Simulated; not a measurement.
Starting structure of a cell relaxation (symmetry kept):

```yaml
crystal:
  lattice:
    - [2.70994, 0.00000, 0.00000]
    - [0.00000, 2.70994, 0.00000]
    - [0.00000, 0.00000, 3.57832]
  atoms:
    - { symbol: Ni, position: [0.50000, 0.50000, 0.50000] }
    - { symbol: Pt, position: [0.00000, 0.00000, 0.00000] }
```

Theory: DFT PBE, scalar-relativistic, plane waves, PAW.

Settings: cutoff 420 eV, Γ-centred mesh 16×16×12 on the computed 2-atom cell, Gaussian smearing of 0.10 eV; collinear spin from starting moments 0.59 0.27 μB.

Question: What does it relax to?

Answer: The volume goes up by 0.28 Å³/atom to 13.42 Å³/atom, and the energy falls by 4.3 meV/atom. The cell ends with a moment of 1.08 μB (only this magnetic start was tried). Final structure:
```yaml
crystal:
  lattice:
    - [2.71885, 0.00000, 0.00000]
    - [0.00000, 2.71885, 0.00000]
    - [0.00000, 0.00000, 3.62997]
  atoms:
    - { symbol: Ni, position: [0.50000, 0.50000, 0.50000] }
    - { symbol: Pt, position: [0.00000, 0.00000, 0.00000] }
```

Spin-orbit coupling is left out, which matters for the bands of heavy elements.

Cost: a run of the PBE cell relaxation behind this (2 atoms in its input) needed 83 s of wall time on 2 threads of Arm Neoverse V1. Launch command: `dft run input.yaml --threads 2 --pin off --max-ram 5120MiB --backend cpu --events-out ev --progress --plain --runs-dir out`. The host was shared, and the program was a development build.
